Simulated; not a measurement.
SrHfO3 (Pm-3m) from a database of computed structures was put through the program (plane waves). Cell and atoms come from a relaxation with r2SCAN.

The cell given to it:
```xyz
5
Lattice="4.1181 0.0000 0.0000 0.0000 4.1181 0.0000 0.0000 0.0000 4.1181" Properties=species:S:1:pos:R:3 pbc="T T T"
Sr    2.0590    2.0590    2.0590
Hf    0.0000    0.0000    0.0000
O     0.0000    2.0590    0.0000
O     0.0000    0.0000    2.0590
O     2.0590    0.0000    0.0000
```

What the program printed (shortened):
```
Pseudopotential: Sr, paw, valence charge 10, recommended cutoff 500 eV (meta_gga)
Pseudopotential: Hf, paw, valence charge 26, recommended cutoff 500 eV (meta_gga)
Pseudopotential: O, paw, valence charge 6, recommended cutoff 500 eV (meta_gga)
Functional definition: r2SCAN
Crystal: 5 atoms, lattice volume = 69.836 Å³
Basis set: ecut = 500 eV, 1791 PW (Γ)
Bands: 33, of which v1, the nominal top of the filled ones, is band 27 counted from 1 (26 counted from 0)
Symmetry: 48 space group operations
k-points: 40 of 216 (irreducible under 8 space group operations, time reversal used)
Free energy (F): -21004.198215 eV
Fermi energy:    10.593930 eV
--- Per-component energies (eV) ---
  E_band       = -161.971580
  E_kinetic    = 1198.361241
  E_local      = -8268.677398
  E_nonlocal   = -903.109231
  E_hartree    = 3645.762770
  E_xc         = -669.999978
  E_vxc        = -791.960121
  E_paw        = -10148.758113
  E_vpaw       = 1267.434960
  E_vtau       = 44.450306
  E_ewald      = -5857.860285
  E_core_change = 0.079663
--- Dielectric response (ions clamped): 3 representative field directions + reference, inside a basis on a mesh of 216 k-points ---
  ε∞ (high-frequency dielectric tensor):
        4.064516     0.000000     0.000000
        0.000000     4.064516     0.000000
        0.000000     0.000000     4.064516
  Born effective charges Z* (e; rows j = field, columns β = displacement):
    site 0:
         2.54600    0.00000    0.00000
         0.00000    2.54600    0.00000
         0.00000    0.00000    2.54600
    site 1:
         5.67360    0.00000    0.00000
         0.00000    5.67360    0.00000
         0.00000    0.00000    5.67360
    site 2:
        -1.84062    0.00000    0.00000
         0.00000   -4.53836    0.00000
         0.00000    0.00000   -1.84062
    site 3:
        -1.84062    0.00000    0.00000
         0.00000   -1.84062    0.00000
         0.00000    0.00000   -4.53836
    site 4:
        -4.53836    0.00000    0.00000
         0.00000   -1.84062    0.00000
         0.00000    0.00000   -1.84062
  ε∞ is read to err by 1.2e-2, Z* by 2.9e-2 e
```

Q: Which of these blocks stood in the input: relax, gw, phonons, dielectric, magnetization (spin_orbit)?

A: dielectric. A response with clamped ions alone is the dielectric block.

Q: Which k mesh was typed?

A: 6×6×6, Γ-centred.

Q: How were the bands filled?

A: Fixed occupations.

Command: `dft run input.yaml --threads 2 --pin off --max-ram 29491MiB --backend cpu --events-out ev --progress --plain --runs-dir out`. It took 53 s on 2 threads of AMD EPYC 7R13 Processor (Zen 3), with other jobs on the host; peak host memory 1.2 GiB.

Calculated for a static, non-magnetic cell.
